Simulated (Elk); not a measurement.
Crystal: GaS.

```
CELL_PARAMETERS angstrom
1.80182 1.04028 7.98931
-1.80182 1.04028 7.98931
0.00000 -2.08057 7.98931
ATOMIC_POSITIONS crystal
Ga 0.05082 0.05082 0.05082
Ga 0.94918 0.94918 0.94918
S 0.76195 0.76195 0.76195
S 0.23805 0.23805 0.23805
```

Measurements of this composition are mostly on another form, of space group No. 194.

Base run:

* Program: Elk 11.2.3 (patched build)
* Functional: PBEsol
* Potentials or basis: APW+lo
* rgkmax: 8
* k mesh: 9 × 9 × 9
* Occupations: fermi-dirac, width 0.05 eV
* Spin: no spin polarisation

Its results: band gap on the k mesh 1.63 eV, direct.

Task: The run is repeated on the same cell with these changes: functional from PBEsol to TB-mBJ. What comes out?

Result: Band gap on the k mesh 2.60 eV, indirect (least direct gap 2.94 eV).

Caveats: some core charge leaks from the spheres; this is a model potential without an energy functional, so only levels have meaning (some runs).

A k mesh can miss the band edges.

Wall times with 4 atoms in the input: PBEsol band structure, 2.8 min; TB-mBJ band structure, 16 min. They ran on 8 threads of Intel Xeon at 2.5 GHz (Skylake/Cascade Lake). Launch command: `OMP_NUM_THREADS=8 elk`. This isn't a like-for-like benchmark. The hosts were shared with other jobs, which can slow a run.
